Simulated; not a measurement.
# BN: properties of a relaxed candidate

The task, for BN: see whether it has a gap, which orbitals make up the states near it and how charge is shared, tighten the relaxation, compute its phonons and get the carriers' masses.

Computed with an electronic-structure code (DFT PBE, scalar-relativistic, plane waves, PAW, unless a step's input says otherwise).

2 further runs of the same task are left out: 2 that didn't finish.

**What was measured.**

The values concern zinc-blende BN, $F\bar{4}3m$. X-ray diffraction on micron-sized single crystals at 295 K and ambient pressure gives $a = 3.6152 \pm 0.0002$ Å [1]. Powder diffraction on material grown at high pressure and temperature gives $3.616 \pm 0.002$ Å [2], in agreement. Zero-point motion expands this light, stiff lattice by roughly 0.01 Å, and warming to room temperature adds much less, so a static calculation should come out smaller by about that amount.

Compression of single crystals in a diamond anvil cell at 295 K, fitted with the Vinet form, gives $B_0 = 395 \pm 2$ GPa and $B_0' = 3.62 \pm 0.05$ [1]. These uncertainties belong to the fit; the absolute accuracy depends mainly on the ruby pressure standard, here the H2005 scale [1]. Brillouin scattering, quoted from earlier work, gives $400 \pm 20$ GPa [1], a looser check that is independent of that scale. Zero-point motion softens the crystal, so the static bulk modulus is higher by a few percent.

The zone-centre TO mode lies at $1053.93 \pm 0.10$ cm$^{-1}$ at room temperature, a Raman value quoted from earlier work [1]. A mixed-phase film about 20 nm thick on diamond shows it near 1053 cm$^{-1}$ [3]. The TO mode Grüneisen parameter, averaged over isotherms from 300 to 723 K, is $1.257 \pm 0.005$ [1].

Two energies associated with LO phonons are not zone-centre frequencies. Electron energy loss without momentum resolution gives 143 meV at room temperature [4]. Phonon replicas of the PF-1 defect emission at 150 K are spaced by $141 \pm 6$ meV, assigned to the LO mode with the help of a calculated phonon density of states [4]. The usual zone-centre LO energy is near 160 meV, so both are better compared with the density of states.

X-ray absorption peaks, quoted from earlier work, lie at 194.5 and 198.0 eV for the B K-edge and at 406.0, 409.0 and 411.0 eV for the N K-edge [2]. Their separations test a core-hole calculation more directly than the absolute energies, which also depend on edge alignment.

Sources

[1] "Equation of state of cubic boron nitride at high pressures and temperatures" (2007, arXiv:cond-mat/0702656)
[2] "Cubic boron nitride: an experimental and theoretical ELNES study" (2001, arXiv:cond-mat/0101290)
[3] "Structural, optical, and thermal properties of BN thin films grown on diamond via pulsed laser deposition" (2023, arXiv:2305.13306)
[4] "Cubic BN optical gap and intragap optically active defects" (2018, arXiv:1806.11446)

Compared below:

From a printed reference work, monograph, for a bulk crystal of BN at 300 K: band gap 6.4 eV (indirect).

“Cubic boron nitride: an experimental and theoretical ELNES study”, 2001, arxiv:cond-mat/0101290 reports, for a powder of BN: lattice constant a 3.616 ± 0.002 Å.

The runs below are set against these values where they give the same quantity.

## 1. The system as given

It takes space group F-43m (No. 216, cubic). Conventional cell: a = 3.625 Å, b = 3.625 Å, c = 3.625 Å, α = 90.00°, β = 90.00°, γ = 90.00°. B (site symmetry -43m) is surrounded by 4 N at 1.57 Å. N (site symmetry -43m) has 4 B at 1.57 Å as nearest neighbours.

Coordinates:

```
B N
1.0
     0.00000    1.81238    1.81238
     1.81238    0.00000    1.81238
     1.81238    1.81238    0.00000
B N
1 1
Direct
  0.50000 0.50000 0.50000
  0.25000 0.25000 0.25000
```

It is the end of an earlier relaxation with the same method, from a distorted copy of a database structure. At a tolerance of 0.02 Å it has space group F-43m (No. 216); it has 5.95 Å³/atom, an uncorrected energy of -1.17 eV/atom over the elements.

## 2. Bands, states and charges

Input file input.yaml:

```yaml
crystal:
  lattice:
    - [0.0, 1.8123816016, 1.8123816016]
    - [1.8123816016, 0.0, 1.8123816016]
    - [1.8123816016, 1.8123816016, 0.0]
  atoms:
    - { symbol: B, position: [0.5, 0.5, 0.5] }
    - { symbol: "N", position: [0.25, 0.25, 0.25] }
basis:
  ecutwfc: 420
kpoints:
  mp_grid: { grid: [12, 12, 12] }
  band_path:
    path:
      - [[0.0, 0.0, 0.0], [-0.5, -0.5, 0.0], [-0.375, -0.375, 0.25]]
      - [[-0.375, 0.0, 0.375], [0.0, 0.0, 0.0], [0.0, 0.0, 0.5], [-0.5, -0.25, 0.25], [-0.5, -0.5, 0.0]]
    npoints: 14
hamiltonian:
  xc: pbe
scf:
  occupations: { method: gaussian, width: 0.02 }
  n_extra_bands: 6
output:
  forces: true
  stress: true
  eigenvalues: true
  populations: true
  dos: { projected: true, de: 0.02, nscf_kmesh: { grid: [18, 18, 18] } }
  bader: true
  write_density: true
  write_potential: true
  elf: true
  volumetric_format: npy
```

Launch:

```console
dft run input.yaml --threads 1 --pin off --max-ram 2048MiB --backend cpu --events-out ev --progress --plain --runs-dir out
```

The program printed, shortened:

```text
Warning: RAYON_NUM_THREADS=1 ignored (pool sized by the plan → 1); use --threads N
scf.n_extra_bands = 6 over 4 filled bands (N_el = 8.0): the run solves 10 bands
[...]
Pseudopotentials: kind: paw
Pseudopotential: B, paw, valence charge 3, recommended cutoff 420 eV (normal), B.paw
Pseudopotential: N, paw, valence charge 5, recommended cutoff 420 eV (normal), N.paw
Functional definition: PBE
[...]
Crystal: 2 atoms, lattice volume = 11.906 Å³
Basis set: ecut = 420 eV, 259 PW (Γ), exchange–correlation on 36×36×36 points (8 copies of the dense FFT grid, shifted against one another)
Bands: 10, of which v1, the nominal top of the filled ones, is band 4 counted from 1 (3 counted from 0)
Symmetry: 24 space group operations
Space group: F-43m (ITA 216), of the structure as read, at distance tolerance 2.3e-5 Å
k-points: 72 of 1728 (time reversal used)
[...]
SCF iter   1: F=—  HF=-542.275584 eV  |F-HF|=—  |Δ(HF+E_count)|=         —  Δρ=1.60e-3  dr2=1.65e-4  ethr=1.77e-3  ⟨swp⟩=4.9  Hψ=4153  notcnv=0
[...]
SCF iter   6: F=-542.275771 eV  HF=-542.275771 eV  |F-HF|=9.89e-12  |Δ(HF+E_count)|=   4.21e-9  Δρ=3.20e-7  dr2=4.24e-12  ethr=1.75e-11  ⟨swp⟩=7.1  Hψ=3699  notcnv=0
[...]
NSCF: frozen V_eff on 86 k-points
NSCF: frozen V_eff on 195 k-points
SCF converged after 6 iterations
Free energy (F): -542.275771 eV
[...]
E sigma→0 (E₀):  -542.275771 eV
Fermi energy:    13.281236 eV
[...]
--- Forces (eV/Å), atoms counted from 1 ---
  atom   1  B     -0.00000000     0.00000000    -0.00000000
  atom   2  N      0.00000000     0.00000000     0.00000000
[...]
--- Stress (GPa, compression-positive) ---
       -0.029653      -0.000000       0.000000
       -0.000000      -0.029653       0.000000
        0.000000       0.000000      -0.029653
  P = ⅓ Tr σ = -0.0297 GPa (-0.297 kbar)
--- Band table (eV; the first three rows and the last of 72) ---
  k-point 0: bands = ["-9.0903", "11.0498", "11.0498", "11.0498", "19.8419", "19.8419", "19.8419", "21.2407", "35.5895", "38.6991"]
[...]
--- Löwdin populations: 2 sites ---
  site symbol       q [e]
     0      B      2.6895
     1      N      5.2822
  spilling = 0.003536 (of n_electrons = 8.000000)
--- Bader charges: 2 sites ---
  site symbol  charge [e]  shift [e]
     0      B      2.1602     0.0003
     1      N     -2.1602     0.0003
  estimated error of the sums over rays = 4.5e-4 e
```

Wall time 15 s (1 thread of Intel Xeon 6975P-C (Granite Rapids), shared host); peak memory 0.34 GiB.

By site:

```csv
atom,Löwdin electrons,Bader charge (e),Bader volume (Å³)
B1,2.69,+2.16,1.7
N2,5.28,-2.16,10.2
```

bands.tsv at the labelled points (eV, zero at the valence-band top; the bands nearest the gap):

```tsv
point	band 2	band 3	band 4	band 5	band 6	band 7
Γ	0.00	0.00	0.00	8.79	8.79	8.79
X	-8.87	-4.87	-4.87	4.46	9.20	17.79
U	-8.08	-7.60	-4.04	6.89	12.80	15.72
K	-8.08	-7.60	-4.04	6.89	12.80	15.72
Γ	0.00	0.00	0.00	8.79	8.79	8.79
L	-10.62	-1.93	-1.93	10.03	10.68	10.68
W	-7.55	-6.90	-6.45	9.57	13.20	14.46
X	-8.87	-4.87	-4.87	4.46	9.20	17.79
```

Highest filled and lowest empty level along the path:

```
distance (1/Å)  highest filled (eV)  lowest empty (eV)
          0.00                 0.00               8.79
          0.50                -1.37               7.96
          0.99                -3.46               6.31
          1.49                -4.70               4.71
          1.82                -4.85               4.56
          2.00                -4.71               5.20
          2.17                -4.44               6.06
          2.35                -4.04               6.89
          2.74                -2.83               8.70
          3.27                -1.11              10.58
          3.79                -0.16               9.13
          4.29                -0.04               8.84
          4.72                -0.69               9.31
          5.15                -1.50               9.77
          5.58                -1.91              10.02
          5.95                -2.21              10.26
          6.30                -3.42               9.57
          6.65                -5.26               9.50
          6.97                -6.43               9.44
          7.22                -6.05               7.57
          7.47                -5.30               5.58
          7.72                -4.88               4.51
```

Counts of states by energy window (eV from the valence-band top), total and by projection:

```csv
from,to,total,B 2s,B 2p,N 2s,N 2p
-7,-6,0.54,0.05,0.13,0.03,0.34
-6,-5,0.67,0.05,0.17,0.02,0.43
-5,-4,0.90,0.04,0.25,0.02,0.59
-4,-3,0.86,0.02,0.23,0.01,0.59
-3,-2,0.82,0.01,0.20,0.01,0.60
-2,-1,0.49,0.01,0.10,0.00,0.38
-1,0,0.19,0.00,0.03,0.00,0.16
0,1,0.00,0.00,0.00,0.00,0.00
1,2,0.00,0.00,0.00,0.00,0.00
2,3,0.00,0.00,0.00,0.00,0.00
3,4,0.00,0.00,0.00,0.00,0.00
4,5,0.02,0.00,0.01,0.01,0.00
5,6,0.09,0.00,0.05,0.03,0.00
6,7,0.18,0.01,0.10,0.04,0.02
7,8,0.31,0.01,0.17,0.06,0.04
8,9,0.52,0.02,0.30,0.07,0.08
9,10,0.87,0.06,0.46,0.08,0.16
```

Below -7 eV lie 4 or so more states.

The maps below are laid out on this run's own conventional cell (a, b, c = 3.625, 3.625, 3.625 Å).

Density in a lattice plane of the grid's cell (edges 3.62 and 3.62 Å, at 0.000 of the third edge), which holds B.

Ten even steps from ' ' (0.08 e/Å³) to '@' (0.72 e/Å³):
```
      ..::--++**%%@@%%**==**%%@@%%**++--::..    
    ....::==++##@@@@@@@@%%@@@@@@@@##++==::....  
....::--==++**##%%@@@@@@%%@@@@@@%%##**++==--::..
::----==++**####%%##############%%####**++==----
==++++****######****++++==++++****######****++++
########%%####**++==----::----==++**####%%######
%%@@@@@@%%##**++==--::......::--==++**##%%@@@@@@
%%@@@@@@@@##++==::....      ....::==++##@@@@@@@@
==**%%@@%%**++--::..          ..::--++**%%@@%%**
::==##%%%%**==--....          ....--==**%%%%##==
==**%%@@%%**++--::..          ..::--++**%%@@%%**
%%@@@@@@@@##++==::....      ....::==++##@@@@@@@@
%%@@@@@@%%##**++==--::......::--==++**##%%@@@@@@
########%%####**++==----::----==++**####%%######
==++++****######****++++==++++****######****++++
::----==++**####%%##############%%####**++==----
....::--==++**##%%@@@@@@%%@@@@@@%%##**++==--::..
    ....::==++##@@@@@@@@%%@@@@@@@@##++==::....  
      ..::--++**%%@@%%**==**%%@@%%**++--::..    
      ....--==**%%%%##==::==##%%%%**==--....    
```
Columns run along the first of these edges and rows up along the second, over one cell in 24 and 20 even steps from the bottom left corner. Atoms in the plane (fractional): B at (0.00, 0.50), B at (0.50, 0.00).

ELF in the same plane.

Values, 12 rows by 12 columns:
```
0.03 0.07 0.20 0.42 0.55 0.29 0.07 0.29 0.55 0.42 0.20 0.07
0.10 0.20 0.39 0.59 0.69 0.55 0.36 0.55 0.69 0.59 0.40 0.20
0.28 0.42 0.59 0.62 0.59 0.42 0.28 0.42 0.58 0.62 0.59 0.42
0.35 0.55 0.69 0.59 0.39 0.20 0.10 0.20 0.40 0.58 0.69 0.55
0.08 0.28 0.55 0.42 0.20 0.07 0.03 0.07 0.20 0.42 0.55 0.29
0.00 0.08 0.35 0.28 0.10 0.03 0.02 0.03 0.10 0.28 0.36 0.07
0.07 0.29 0.55 0.42 0.20 0.07 0.03 0.07 0.20 0.42 0.55 0.29
0.36 0.55 0.69 0.59 0.40 0.20 0.10 0.20 0.39 0.59 0.69 0.55
0.28 0.42 0.58 0.62 0.59 0.42 0.28 0.42 0.59 0.62 0.59 0.42
0.10 0.20 0.40 0.58 0.69 0.55 0.35 0.55 0.69 0.59 0.39 0.20
0.03 0.07 0.20 0.42 0.55 0.29 0.08 0.28 0.55 0.42 0.20 0.07
0.02 0.03 0.10 0.28 0.36 0.07 0.00 0.08 0.35 0.28 0.10 0.03
```
Columns run along the first of these edges and rows up along the second, over one cell in 12 and 12 even steps from the bottom left corner. Atoms in the plane (fractional): B at (0.00, 0.50), B at (0.50, 0.00).

Both are smooth fields of the valence electrons: close to the nuclei they are not physical.

Maxima of ELF outside the ion cores: 0.94 on the B–N line, 0.7 Å from B.

## 3. A stricter relaxation, on the response runs' mesh and smearing

Input file input.yaml:

```yaml
crystal:
  lattice:
    - [0.0, 1.8123816016, 1.8123816016]
    - [1.8123816016, 0.0, 1.8123816016]
    - [1.8123816016, 1.8123816016, 0.0]
  atoms:
    - { symbol: B, position: [0.5, 0.5, 0.5] }
    - { symbol: "N", position: [0.25, 0.25, 0.25] }
basis:
  ecutwfc: 420
kpoints:
  mp_grid: { grid: [12, 12, 12] }
hamiltonian:
  xc: pbe
scf:
  occupations: { method: fixed }
output:
  forces: true
  stress: true
  eigenvalues: true
relax:
  adjacent_minimum: "off"
  f_tol: 0.001
  max_steps: 60
  cell: { stress_tol: 0.01 }
```

Launch:

```console
dft run input.yaml --threads 1 --pin off --max-ram 2048MiB --backend cpu --events-out ev --progress --plain --runs-dir out
```

The program printed, shortened:

```text
Warning: RAYON_NUM_THREADS=1 ignored (pool sized by the plan → 1); use --threads N
[...]
Pseudopotentials: kind: paw
Pseudopotential: B, paw, valence charge 3, recommended cutoff 420 eV (normal), B.paw
Pseudopotential: N, paw, valence charge 5, recommended cutoff 420 eV (normal), N.paw
Functional definition: PBE
[...]
Crystal: 2 atoms, lattice volume = 11.906 Å³
Basis set: ecut = 420 eV, 259 PW (Γ), exchange–correlation on 36×36×36 points (8 copies of the dense FFT grid, shifted against one another)
Bands: 8, of which v1, the nominal top of the filled ones, is band 4 counted from 1 (3 counted from 0)
Symmetry: 24 space group operations
Space group: F-43m (ITA 216), of the structure as read, at distance tolerance 2.3e-5 Å
k-points: 72 of 1728 (time reversal used)
[...]
  atom   1  B     -0.00000000    -0.00000000     0.00000000
  atom   2  N      0.00000000     0.00000000     0.00000000
[...]
--- Stress (GPa, compression-positive) ---
       -0.002070      -0.000000      -0.000000
       -0.000000      -0.002070       0.000000
       -0.000000       0.000000      -0.002070
  P = ⅓ Tr σ = -0.0021 GPa (-0.021 kbar)
--- Band table (eV; the first three rows and the last of 72) ---
  k-point 0: bands = ["-9.0899", "11.0510", "11.0510", "11.0510", "19.8435", "19.8435", "19.8435", "21.2432"]
[...]
--- Relaxed structure (3 steps of the walk, 3 accepted, 1 SCFs on fresh bases) ---
  F+E_penalty+E_count = -542.27568754 eV   max|allowed force component| = 1.203e-16 eV/Å   (the final SCF, on the basis selected at the relaxed cell)
  cell:  # Å, volume = 11.9054 Å³
    - [-2.8024546180925743e-34, 1.812334539601541, 1.812334539601541]
    - [1.812334539601541, 4.331066227961252e-34, 1.812334539601541]
    - [1.812334539601541, 1.812334539601541, 1.1464587074015077e-33]
  atoms:
    - { symbol: B, position: [0.5, 0.5, 0.5] }
    - { symbol: N, position: [0.25, 0.25, 0.25] }
```

It took 2.7 s on 1 thread of Intel Xeon 6975P-C (Granite Rapids), shared host; peak memory 0.34 GiB.

The steps of the relaxation:

| step | E - E(step 1) (eV/cell) | largest force component (eV/Å) | pressure (GPa) | volume (Å³) |
| --- | --- | --- | --- | --- |
| 1 | 0.0000 | 0.0000 | -0.03 | 11.91 |
| 2 | 0.0000 | 0.0000 | -0.01 | 11.91 |
| 3 | 0.0000 | 0.0000 | 0.00 | 11.91 |
| 4 | 0.0001 | 0.0000 | 0.00 | 11.91 |

Step 1 is the start. Step 4 repeats the geometry before it on a plane-wave basis chosen anew for that cell, so its energy need not be comparable with the rows above.

Lengths and angles in the start's conventional setting:

|  | before | after | change |
| --- | --- | --- | --- |
| a (Å) | 3.625 | 3.625 | 0.0 % |
| b (Å) | 3.625 | 3.625 | 0.0 % |
| c (Å) | 3.625 | 3.625 | 0.0 % |
| volume (Å³/atom) | 5.95 | 5.95 | 0.0 % |
| shortest distance (Å) | 1.570 | 1.570 | 0.0 % |
| space group (0.01 Å) | F-43m | F-43m | same |

The run keeps the 24 symmetry operations of the start, so it could not have lowered the symmetry.

(Part 1 of 2 ends here.)
